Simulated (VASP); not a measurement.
A calculation with VASP 6.6.1 of ThTeO (native input, structure from a POSCAR):

INCAR

```
SYSTEM = ThTeO
ALGO = Normal
EDIFF = 1E-7
ENCUT = 500
GGA = PE
ISIF = 2
ISMEAR = 0
LASPH = .TRUE.
LCHARG = .TRUE.
LELF = .TRUE.
LREAL = .FALSE.
LVHAR = .TRUE.
LWAVE = .FALSE.
NBANDS = 33
NELM = 100
PREC = Accurate
SIGMA = 0.02
```

KPOINTS

```
k-points
0
G
  7 7 4
  0 0 0
```

Contents of POSCAR:

```
ThTeO
1.0
    4.1280000000      0.0000000000      0.0000000000
    0.0000000000      4.1280000000      0.0000000000
    0.0000000000      0.0000000000      7.5580000000
Th Te O
2 2 2
Direct
    0.0000000000      0.5000000000      0.8291900000
    0.5000000000      0.0000000000      0.1708100000
    0.0000000000      0.5000000000      0.3652000000
    0.5000000000      0.0000000000      0.6348000000
    0.5000000000      0.5000000000      0.0000000000
    0.0000000000      0.0000000000      0.0000000000
```

Potentials or basis: VASP PAW PBE potentials, release 64 (Th, Te, O).

Launch:

```sh
$ cat potpaw_PBE.64/Th/POTCAR potpaw_PBE.64/Te/POTCAR potpaw_PBE.64/O/POTCAR > POTCAR
$ mpirun -np 1 vasp_std > vasp.out
```

Task: Write the same calculation in another form: ASE script, structure from a CIF.

Result: As run:

run.py

```python
from ase.calculators.vasp import Vasp
from ase.dft.bandgap import bandgap
from ase.io import read

atoms = read('ThTeO.cif', primitive_cell=True, subtrans_included=False)
calc = Vasp(
    directory='calc',
    xc='pbe',
    pp='PBE',
    setups='minimal',
    prec='Accurate',
    encut=500,
    ediff=1e-06,
    ismear=0,
    sigma=0.02,
    lreal=False,
    lasph=True,
    nelm=80,
    algo='Normal',
    isif=2,
    lwave=False,
    lcharg=True,
    lelf=True,
    lvhar=True,
    kpts=[7, 7, 4],
    gamma=True,
    nbands=33,
)
atoms.calc = calc

print('energy (eV):', atoms.get_potential_energy())
print('free energy (eV):', atoms.get_potential_energy(force_consistent=True))
print('forces (eV/A):')
print(atoms.get_forces())
print('stress (eV/A^3, Voigt):', atoms.get_stress())
print('Fermi level (eV):', calc.get_fermi_level())
gap, top, bottom = bandgap(calc)
print('band gap (eV):', gap, 'from (spin, k, band)', top, 'to', bottom)
```

File ThTeO.cif:

```cif
data_ThTeO
_cell_length_a 4.12800000
_cell_length_b 4.12800000
_cell_length_c 7.55800000
_cell_angle_alpha 90.00000000
_cell_angle_beta 90.00000000
_cell_angle_gamma 90.00000000
_space_group_name_H-M_alt 'P4/nmm'
_space_group_name_Hall 'P 4ab 2ab -1ab'
_space_group_IT_number 129
loop_
_space_group_symop_operation_xyz
'x,y,z'
'-y+1/2,x+1/2,z'
'-x,-y,z'
'y+1/2,-x+1/2,z'
'x+1/2,-y+1/2,-z'
'-y,-x,-z'
'-x+1/2,y+1/2,-z'
'y,x,-z'
'-x+1/2,-y+1/2,-z'
'y,-x,-z'
'x+1/2,y+1/2,-z'
'-y,x,-z'
'-x,y,z'
'y+1/2,x+1/2,z'
'x,-y,z'
'-y+1/2,-x+1/2,z'
loop_
_atom_site_label
_atom_site_type_symbol
_atom_site_symmetry_multiplicity
_atom_site_Wyckoff_symbol
_atom_site_fract_x
_atom_site_fract_y
_atom_site_fract_z
_atom_site_occupancy
Th1 Th 2 c 0.0000000000 0.5000000000 0.8291900000 1
Te1 Te 2 c 0.0000000000 0.5000000000 0.3652000000 1
O1 O 2 a 0.5000000000 0.5000000000 0.0000000000 1
```

Potentials or basis: VASP PAW PBE potentials, release 64 (Th, Te, O).

Launch:

```sh
$ python run.py
```

Both were run:

|  | native input, structure from a POSCAR | ASE script, structure from a CIF |
| --- | --- | --- |
| Pressure | 1.9 GPa | 1.9 GPa |
| Largest force | 0.181 eV/Å | 0.182 eV/Å |
| Band gap on the k mesh | 0.15 eV, direct | 0.15 eV, direct |

Keys that steer only the numerical path or the files written may differ.

Caveat: spin-orbit coupling is left out, which moves the levels of the heavy elements; an odd mesh through Γ misses points on the zone boundary, where band edges often lie.

Of two timed runs behind this (PBE single point; inputs of 6 atoms), the shorter took 3 min of wall time and the longer 3.2 min, on one MPI rank of Intel Xeon Platinum 8259CL (Skylake/Cascade Lake). The hosts were shared with other jobs, which can slow a run.
